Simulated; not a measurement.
## ScS under compression and expansion

```
Sc S
1.0
     0.00000    2.58300    2.58300
     2.58300    0.00000    2.58300
     2.58300    2.58300    0.00000
Sc S
1 1
Direct
  0.50000 0.50000 0.50000
  0.00000 0.00000 0.00000
```

The cell comes from COD entry 1539525, which wasn't checked; take it as a given geometry.

Spin polarisation is left out, and whether a magnetic state lies lower isn't shown here.

Methods: DFT, LDA, all-electron LAPW, scalar-relativistic; DFT, LDA, PAW with the program's default frozen-core files, scalar-relativistic.

For LAPW: a Γ-centred 10×10×10 k mesh, Fermi–Dirac smearing of 0.02 eV, basis error target 0.25 meV/atom, no spin polarisation. PAW takes a cutoff of 420 eV at this cell (files made with PBE, cores remade for this functional). The runs share mesh, smearing and spin set-up. Plane-wave (PAW) pressures include the program's estimate of the Pulay term.

The cell above is scaled evenly, with fractional coordinates and shape held.

| V/V(cell) | V (Å³/atom) | P, LAPW (GPa) | P, PAW (GPa) |
| --- | --- | --- | --- |
| 0.9400 | 16.199 | 2.75 | 2.73 |
| 0.9600 | 16.544 | 0.13 | 0.10 |
| 0.9800 | 16.889 | -2.23 | -2.25 |
| 0.9900 | 17.061 | -3.31 | -3.33 |
| 1.0000 | 17.233 | -4.33 | -4.35 |
| 1.0100 | 17.406 | -5.31 | -5.32 |
| 1.0200 | 17.578 | -6.22 | -6.24 |
| 1.0400 | 17.923 | ? | ? |
| 1.0600 | 18.267 | -9.43 | -9.45 |

Task: Fill in the row V/V(cell) = 1.0400.

Result: P, LAPW (GPa) = -7.92, P, PAW (GPa) = -7.93.

Task: What do Birch–Murnaghan fits to the pressures give?

Result: LAPW: V0 = 16.56 Å³/atom, B0 = 119 GPa, B0′ = 4.3; PAW: V0 = 16.56 Å³/atom, B0 = 119 GPa, B0′ = 4.3.

PAW's V0 lies -0.02 % from the all-electron value and its B0 0.0 %. Symmetry fixes shape and coordinates here, so this is the relaxed modulus.

Cost: 17 timed runs behind this (inputs of 2 atoms) needed 2.4 to 19 s of wall time each (median 10 s), on one thread of Arm Neoverse V2. Launch command: `dft run input.yaml --threads 1 --pin off --max-ram 3072MiB --backend cpu --events-out ev --progress --plain --runs-dir out`. The hosts were shared with other jobs. The program was a development build.
